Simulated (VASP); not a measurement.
**TlBiSe2: equation of state with PBE**

The system is TlBiSe2.

```
Bi Tl Se
1.0
     2.14116    1.23620    7.58498
    -2.14116    1.23620    7.58498
     0.00000   -2.47240    7.58498
Bi Tl Se
1 1 2
Direct
  0.00000 0.00000 0.00000
  0.50000 0.50000 0.50000
  0.26120 0.26120 0.26120
  0.73880 0.73880 0.73880
```

The cell comes from a database or a generator and needn't be the stable form of this composition.

* Program: VASP 6.6.1
* Task: equation of state
* Functional: PBE
* Potentials or basis: VASP PAW PBE potentials, release 64 (Bi_d, Tl_d, Se)
* Cutoff: 520 eV
* k mesh: 7 × 7 × 7
* Occupations: fermi-dirac, width 0.05 eV
* Spin: no spin polarisation
* Further INCAR settings: ALGO = Normal; EDIFF = 1e-07; NBANDS = 28

```yaml
Equilibrium_volume: 30.81 Å³/atom
Bulk_modulus_at_fixed_shape_and_positions: 44 GPa
Pressure_derivative_of_the_bulk_modulus: 4.5
```

Energy against volume, from the lowest point:
| volume (Å³/atom) | energy (meV/atom) |
| --- | --- |
| 28.308 | 32.70 |
| 28.911 | 18.14 |
| 29.513 | 8.13 |
| 30.115 | 2.23 |
| 30.717 | 0.00 |
| 31.320 | 1.07 |

All runs of the series together: 50 min on 1 thread of Intel(R) Xeon(R) Platinum 8259CL CPU @ 2.50GHz (Skylake/Cascade Lake) (shared host).

Caveat: the cell was scaled at fixed shape and fractional positions, which overstates the stiffness of a crystal with free parameters, most of all of layers and chains.
